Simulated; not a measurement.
# MgSiN2: properties at the relaxed cell

An exercise on one series of results from a longer session: the logs are not shown, and one member is left open.

Method: DFT PBE, scalar-relativistic, plane waves, PAW.

1 further run of the same task is left out (set aside as unsound or not needed).

## The structure to begin with

The structure is orthorhombic, space group Pna2_1 (No. 33). Conventional cell: a = 5.312 Å, b = 6.499 Å, c = 5.030 Å, α = 90.00°, β = 90.00°, γ = 90.00°. Around Mg (site symmetry 1) lie 4 N at 2.08 to 2.14 Å. Si (site symmetry 1) is surrounded by 4 N at 1.75 to 1.77 Å. N (site symmetry 1) has 2 Si at 1.75 to 1.76 Å and 2 Mg at 2.08 to 2.09 Å as nearest neighbours. N (site symmetry 1) is surrounded by 2 Si at 1.77 Å and 2 Mg at 2.12 to 2.14 Å.

Coordinates:

```
Mg Si N
1.0
     5.31163    0.00000    0.00000
     0.00000    6.49941    0.00000
     0.00000    0.00000    5.02992
Mg Si N
4 4 8
Direct
  0.08486 0.62279 0.98809
  0.91514 0.37721 0.48809
  0.41514 0.12279 0.48809
  0.58486 0.87721 0.98809
  0.06988 0.12544 0.99955
  0.93012 0.87456 0.49955
  0.43012 0.62544 0.49955
  0.56988 0.37456 0.99955
  0.04831 0.09541 0.34633
  0.95169 0.90459 0.84633
  0.45169 0.59541 0.84633
  0.54831 0.40459 0.34633
  0.10961 0.65558 0.41003
  0.89039 0.34442 0.91003
  0.39039 0.15558 0.91003
  0.60961 0.84442 0.41003
```

It is the result of an earlier relaxation at this level (volume 10.85 Å³/atom; gap on the mesh: 3.97 eV).

The first run:

Input file input.yaml:

```yaml
crystal:
  lattice:
    - [5.3116304012, 0.0, 0.0]
    - [0.0, 6.4994079659, 0.0]
    - [0.0, 0.0, 5.0299153622]
  atoms:
    - { symbol: Mg, position: [0.0848576762, 0.6227854104, 0.9880926052] }
    - { symbol: Mg, position: [0.9151423238, 0.3772145896, 0.4880926052] }
    - { symbol: Mg, position: [0.4151423238, 0.1227854104, 0.4880926052] }
    - { symbol: Mg, position: [0.5848576762, 0.8772145896, 0.9880926052] }
    - { symbol: Si, position: [0.0698794942, 0.1254429993, -0.0004528024] }
    - { symbol: Si, position: [0.9301205058, 0.8745570007, 0.4995471976] }
    - { symbol: Si, position: [0.4301205058, 0.6254429993, 0.4995471976] }
    - { symbol: Si, position: [0.5698794942, 0.3745570007, -0.0004528024] }
    - { symbol: "N", position: [0.048308367, 0.0954061849, 0.346332523] }
    - { symbol: "N", position: [0.951691633, 0.9045938151, 0.846332523] }
    - { symbol: "N", position: [0.451691633, 0.5954061849, 0.846332523] }
    - { symbol: "N", position: [0.548308367, 0.4045938151, 0.346332523] }
    - { symbol: "N", position: [0.1096076455, 0.6555758831, 0.4100276743] }
    - { symbol: "N", position: [0.8903923545, 0.3444241169, 0.9100276743] }
    - { symbol: "N", position: [0.3903923545, 0.1555758831, 0.9100276743] }
    - { symbol: "N", position: [0.6096076455, 0.8444241169, 0.4100276743] }
basis:
  ecutwfc: 420
kpoints:
  mp_grid: { grid: [4, 4, 6] }
hamiltonian:
  xc: pbesol
scf:
  occupations: { method: gaussian, width: 0.02 }
output:
  forces: true
  stress: true
  eigenvalues: true
relax:
  adjacent_minimum: "off"
  f_tol: 0.005
  max_steps: 50
  cell: { stress_tol: 0.05 }
```

On the command line:

```bash
$ dft run input.yaml --threads 8 --pin off --max-ram 22528MiB --backend cpu --events-out ev --progress --plain --runs-dir out
```

Steps of the session up to this table: Relaxing with PBEsol; Relaxing with PBE+D3(BJ); Relaxing with LDA; Relaxing with r2SCAN.

One table of the session follows, with a row left open; its other results are not shown here.

It belongs to the step «One structure, several functionals». 

| functional | a (Å) | b (Å) | c (Å) | volume (Å³/atom) | gap on the mesh (eV) |
| --- | --- | --- | --- | --- | --- |
| PBE | 5.312 | 6.499 | 5.030 | 10.85 | 3.97 |
| PBEsol | 5.276 | 6.472 | 4.994 | 10.66 | 4.04 |
| PBE+D3(BJ) | ? | ? | ? | ? | ? |
| LDA | 5.236 | 6.409 | 4.951 | 10.38 | 4.33 |
| r2SCAN | 5.272 | 6.453 | 4.985 | 10.60 | 4.76 |

Estimate the missing values for PBE+D3(BJ).

**Answer.** a (Å): 5.265; b (Å): 6.455; c (Å): 4.984; volume (Å³/atom): 10.59; gap on the mesh (eV): 4.19. In the column «a (Å)» it lies between LDA (5.236) and r2SCAN (5.272).

Wall time of the runs with 16 atoms in the input, where recorded: PBE+D3(BJ) cell relaxation, 43 s; PBEsol cell relaxation, 43 s; LDA cell relaxation, 50 s; r2SCAN cell relaxation, 52 s; PBE cell relaxation, 54 s. They ran on 8 threads of Arm Neoverse V1. This isn't a like-for-like benchmark. The hosts were shared, and the program was a development build.
